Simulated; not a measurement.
CrCuSe2:

```
Se Cu Cr
1.0
     1.83800    1.06117    6.45667
    -1.83800    1.06117    6.45667
     0.00000   -2.12234    6.45667
Se Cu Cr
2 1 1
Direct
  0.26100 0.26100 0.26100
  0.73900 0.73900 0.73900
  0.85600 0.85600 0.85600
  0.00000 0.00000 0.00000
```

Base run:

```yaml
Program: an electronic-structure code
Functional: PBEsol
Potentials_or_basis: all-electron LAPW, scalar-relativistic
Cutoff: 351 eV (chosen from the basis error)
Basis_error_allowed: 0.002 eV/atom
k_mesh: 9 × 9 × 9
Occupations: fermi-dirac, width 0.05 eV
Spin: collinear spin, ferromagnetic start
Starting_moments: "[0.0, 0.0, 0.6, 3.0] μB"
```

Its results: band gap on the k mesh 0.11 eV, indirect (least direct gap 0.46 eV); pressure -2.7 GPa; net moment 3.00 μB per cell; site moments Se -0.03, -0.08; Cu -0.00; Cr +2.80 μB; largest force 0.808 eV/Å.

Task: After a change of settings the same cell gave: band gap on the k mesh 0.17 eV, indirect (least direct gap 0.56 eV); pressure 1.8 GPa; net moment 3.00 μB per cell; site moments Se -0.03, -0.08; Cu +0.00; Cr +2.80 μB; largest force 0.796 eV/Å. Which change was it?
A. functional from PBEsol to PBE
B. functional from PBEsol to LDA
C. functional from PBEsol to r2SCAN

Result: A.

PBE binds less tightly than PBEsol, so the same cell stands under more pressure.

Caveats: only a ferromagnetic start was run, and an antiferromagnetic order may lie lower in energy.

Wall times with 4 atoms in the input: LDA band structure, 3.4 min; PBEsol band structure, 3.6 min; PBE band structure, 4.2 min; r2SCAN band structure, 4.3 min. They ran on 4 threads of Intel Xeon at 2.5 GHz (Skylake/Cascade Lake). The times give a sense of scale, and aren't a controlled comparison. The hosts were shared with other jobs. The program was a development build.
